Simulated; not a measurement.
Crystal: MnSb.

```
Sb Mn
1.0
     4.15000    0.00000    0.00000
    -2.07500    3.59401    0.00000
     0.00000    0.00000    5.78000
Sb Mn
2 2
Direct
  0.66667 0.33333 0.75000
  0.33333 0.66667 0.25000
  0.00000 0.00000 0.50000
  0.00000 0.00000 0.00000
```

Base run:

| Property | Result |
| --- | --- |
| Program | unnamed code |
| Functional | PBEsol |
| Potentials or basis | built-in PAW |
| Cutoff | 420 eV (not typed: the program's choice for these potentials) |
| k mesh | 6 × 6 × 4 |
| Occupations | fermi-dirac, width 0.05 eV |
| Spin | collinear spin, ferromagnetic start |
| Starting moments | [0.0, 0.0, 4.0, 4.0] μB |
| Fixed moment | 8 μB |

Its results: pressure -2.0 GPa; site moments Sb -0.02; Mn +3.81 μB.

Task: After a change of settings the same cell gave: pressure 39.6 GPa; site moments Sb +1.00; Mn +5.10 μB. Which change was it?
A. fixed moment from 8 μB to 16 μB; moments at the start from [0.0, 0.0, 4.0, 4.0] to [0.0, 0.0, 8.0, 8.0]
B. fixed moment from 8 μB to 2 μB; moments at the start from [0.0, 0.0, 4.0, 4.0] to [0.0, 0.0, 1.0, 1.0]
C. fixed moment from 8 μB to 6 μB; moments at the start from [0.0, 0.0, 4.0, 4.0] to [0.0, 0.0, 3.0, 3.0]
D. fixed moment from 8 μB to 10 μB; moments at the start from [0.0, 0.0, 4.0, 4.0] to [0.0, 0.0, 5.0, 5.0]

Result: A.

Caveats: the total moment is fixed, so each spin has its own Fermi level; only a ferromagnetic start was run, and an antiferromagnetic order may lie lower in energy; the PAW data sets come from PBE, with cores solved anew for the run's functional, which leaves a small shift of forces and pressure; the thresholds are loose for stress; the pressure on the cell as given is tens of GPa (some runs).

Timing: 7 timed runs behind this (PBEsol single point; inputs of 4 atoms) needed 1.7 to 2.3 s of wall time each (median 1.8 s), on 2 threads of AMD EPYC 9R45 (Zen 5). Launch command: `dft run input.yaml --threads 2 --pin off --max-ram 5632MiB --backend cpu --events-out ev --progress --plain --runs-dir out`. The hosts were shared with other jobs. The program was a development build.
